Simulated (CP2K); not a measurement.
Crystal: SiRu.

```
CELL_PARAMETERS angstrom
2.91612 0.00000 0.00000
0.00000 2.91612 0.00000
0.00000 0.00000 2.91612
ATOMIC_POSITIONS crystal
Ru 0.00000 0.00000 0.00000
Si 0.50000 0.50000 0.50000
```

The cell comes from a database or a generator and needn't be the stable form of this composition.

Base run:

```yaml
Program: CP2K 2026.2
Functional: PW91
Potentials_or_basis: POTENTIAL_UZH Ru GTH-PBE-q16, Si GTH-PBE-q4; TZVP-MOLOPT-PBE-GTH basis
Density_cutoff: 9184 eV
k_mesh: 9 × 9 × 9
Occupations: fermi-dirac, width 0.05 eV
Spin: no spin polarisation
```

Its results: band gap on the k mesh none (metal or under the smearing width); pressure 8.3 GPa.

Problem. The run is repeated on the same cell with these changes: functional from PW91 to PBE. What comes out?

Solution. Band gap on the k mesh none (metal or under the smearing width); pressure 7.4 GPa.

Caveats: the basis of atomic orbitals isn't converged, which shifts pressures, moduli and gaps; the potentials were made for another functional, which shifts forces and pressure (some runs).

Wall-clock times with 2 atoms in the input: PBE single point, 42 s; PW91 single point, 52 s. They ran on one thread of Intel Xeon 6975P-C (Granite Rapids). Launch command: `OMP_NUM_THREADS=1 cp2k.psmp -i siru_scf.inp -o siru_scf.out`. The times give a sense of scale, and aren't a controlled comparison. The hosts were shared, so the times are rough.
